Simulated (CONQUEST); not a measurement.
SiC (Moissanite 3C) under changes of volume

One of the cells (10.346 Å³/atom); the others are scaled copies at fixed shape and fractional positions:

```
CELL_PARAMETERS angstrom
3.08157 0.00000 0.00000
0.00000 3.08157 0.00000
0.00000 0.00000 4.35800
ATOMIC_POSITIONS crystal
Si 0.00000 0.00000 0.00000
Si 0.50000 0.50000 0.50000
C 0.00000 0.50000 0.25000
C 0.50000 0.00000 0.75000
```

```yaml
Program: CONQUEST 1.3
Functional: PBEsol
Potentials_or_basis: PseudoDojo NC PBEsol, DZP, grid of 32 × 32 × 48 points
k_mesh: 9 × 9 × 6
Occupations: fermi-dirac, width 0.05 eV
Spin: no spin polarisation
```

```csv
volume (Å³/atom),energy over the lowest point (meV/atom),pressure (GPa),gap on the mesh (eV)
9.725,40.17,18.3,1.14
9.932,?,?,?
10.139,7.17,7.4,1.18
10.346,0.65,2.8,1.20
10.553,0.00,-1.5,1.21
10.760,4.22,-5.2,1.23
10.967,13.27,-8.8,1.25
```

**Question.** What does the run at 9.932 Å³/atom give?

**Answer.** Energy over the lowest point 20.10 meV/atom; pressure 12.7 GPa; gap on the mesh 1.16 eV.

Worked out: A Birch-Murnaghan fit of order 3 (a polynomial in V^(-2/3)) to the other rows has its minimum at 10.48 Å³/atom with B0 = V·E''(V) = 209 GPa and B' = 4.6. It gives 20.08 meV/atom at 9.932 Å³/atom, against the run's 20.10, and -dE/dV = 12.7 GPa, against 12.7. A straight line through the other rows of the gap, of slope 0.892 eV per unit of ln V, gives 1.16 eV, against the run's 1.16.

Energies are extrapolated to zero smearing.

Caveats: an odd mesh through Γ misses points on the zone boundary, where band edges often lie; the basis of atomic orbitals isn't converged, which shifts pressures, moduli and gaps; the run breaks the cell's symmetry a little (some runs).

Time and hardware: 7 timed runs behind this (PBEsol equation of state) needed 63 to 74 s of wall time each (median 67 s), on one thread of Intel Xeon Platinum 8488C (Sapphire Rapids). Launch command: `Conquest`. The hosts were shared with other jobs.
